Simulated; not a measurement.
# ZnCd3S4: the cost of one run

Computed with an electronic-structure code (DFT PBE, scalar-relativistic, plane waves, PAW, unless a step's input says otherwise).

18 further runs of the same task are left out: 18 set aside as unsound or not needed.

### Step 1. Starting point

Symmetry: P-43m, No. 215, cubic system. Conventional cell: a = 5.803 Å, b = 5.803 Å, c = 5.803 Å, α = 90.00°, β = 90.00°, γ = 90.00°. Zn (site symmetry -43m) is surrounded by 4 S at 2.38 Å. Around Cd (site symmetry -42m) lie 4 S at 2.56 Å. S (site symmetry 3m) is surrounded by 1 Zn at 2.38 Å and 3 Cd at 2.56 Å.

As a file:

```
Zn Cd S
1.0
     5.80295    0.00000    0.00000
     0.00000    5.80295    0.00000
     0.00000    0.00000    5.80295
Zn Cd S
1 3 4
Cartesian
  0.0000 0.0000 0.0000
  0.0000 2.9015 2.9015
  2.9015 2.9015 0.0000
  2.9015 0.0000 2.9015
  4.4283 4.4283 1.3746
  4.4283 1.3746 4.4283
  1.3746 4.4283 4.4283
  1.3746 1.3746 1.3746
```

It goes back to an entry of the Materials Project, which need not be the stable form.

It is the result of an earlier relaxation at this level (volume 24.43 Å³/atom; gap on the mesh: 1.21 eV).

### Step 2. The scan

The energy is mapped over two homogeneous strains (x along [1 0 0], y along [0 1 0], z along [0 0 1] of the conventional cell).

The axes are (1) equal engineering shear yz, xz and xy: 7 values from −4.00 %; (2) equal normal strain along x, y and z: 7 values from −3 to 3 %.

Nothing else is relaxed (fractional coordinates fixed). Energies count from the relaxed crystal. Points are written as (first, second).

### Step 3. Point (0.00 %, −2 %)

input.yaml

```yaml
crystal:
  lattice:
    - [5.6868875822, 0.0, 0.0]
    - [0.0, 5.6868875822, 0.0]
    - [0.0, 0.0, 5.6868875822]
  atoms:
    - { symbol: Zn, position: [0.0, 0.0, 0.0] }
    - { symbol: Cd, position: [0.0, 0.5, 0.5] }
    - { symbol: Cd, position: [0.5, 0.5, 0.0] }
    - { symbol: Cd, position: [0.5, 0.0, 0.5] }
    - { symbol: S, position: [0.7631196626, 0.7631196626, 0.2368803374] }
    - { symbol: S, position: [0.7631196626, 0.2368803374, 0.7631196626] }
    - { symbol: S, position: [0.2368803374, 0.7631196626, 0.7631196626] }
    - { symbol: S, position: [0.2368803374, 0.2368803374, 0.2368803374] }
basis:
  ecutwfc: 520.0
kpoints:
  mp_grid: { grid: [6, 6, 6] }
hamiltonian:
  xc: pbe
scf:
  occupations: { method: gaussian, width: 0.05 }
output:
  forces: true
  stress: true
  eigenvalues: true
```

Run with:

```
dft run input.yaml --threads 2 --pin off --max-ram 4096MiB --backend cpu --events-out ev --progress --plain --runs-dir out
```

Q: Estimate wall time and peak memory on 2 threads of Arm Neoverse N1, shared host.

About 21 s, with a peak of 0.58 GiB.
